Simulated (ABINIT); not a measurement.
Runs of ABINIT 10.8.3 (patched build) on Cu3Pd. Symmetry: Pm-3m, No. 221, cubic system. Conventional cell: a = 3.690 Å, b = 3.690 Å, c = 3.690 Å, α = 90.00°, β = 90.00°, γ = 90.00°. Around Pd (site symmetry m-3m) lie 12 Cu at 2.61 Å. Around Cu (site symmetry 4/mmm) lie 4 Pd at 2.61 Å and 8 Cu at 2.61 Å. 

| task | level | potentials or basis | k mesh | cutoff (eV) | smearing | bands in the sums | broadening (eV) | scissor shift (eV) | tensor components | stop of the response cycle (tolvrs) | gap on the mesh (eV) | pressure (GPa) |
| --- | --- | --- | --- | --- | --- | --- | --- | --- | --- | --- | --- | --- |
| single point | LDA | PseudoDojo NC SR LDA v0.4.1 standard | 5 × 5 × 5 | 1252 | fermi-dirac 0.05 eV | - | - | - | - | - | none | -11.0 |
| single point | PBEsol | PseudoDojo NC SR PBEsol v0.4.1 standard | 5 × 5 × 5 | 1143 | fermi-dirac 0.05 eV | - | - | - | - | - | none | -6.2 |
| optical spectrum | LDA | PseudoDojo NC SR LDA v0.4.1 standard | 10 × 10 × 10, shifted | 1252 | methfessel-paxton 0.1 eV | 46 | 0.1 | 0 | [11] | - | - | (a) |
| optical spectrum | PBEsol | PseudoDojo NC SR PBEsol v0.4.1 standard | 12 × 12 × 12, shifted | 1143 | cold (ABINIT) 0.136 eV | 44 | 0.05 | 0 | [11] | - | - | -6.3 |
| phonons | LDA | JTH PAW LDA v2.0 | 8 × 8 × 8 | 599 | methfessel-paxton 0.2 eV | - | - | - | - | 1e-08 | none | - |

Alike in all rows: no spin polarisation; cell as given.

Task: Fill in the values left out.

Result: (a) -11.1.

Caveats: the intraband (Drude) term is left out (some runs); spectra need much finer meshes, so this one isn't converged (some runs); independent-particle spectra lack excitons (some runs).

A k mesh can miss the band edges, and the runs leave out spin-orbit coupling on Pd.

A gap of «none» marks a metal or a gap under the smearing width.

Run times: 5 timed runs behind this took 29 s to 15 min of wall time each (median 4 min), on 4 MPI ranks of various Arm Neoverse and Intel Xeon processors. For example: LDA single point (4 atoms), 29 s; PBEsol single point (4 atoms), 85 s; LDA phonon run, 15 min. This isn't a like-for-like benchmark. The hosts were shared with other jobs.
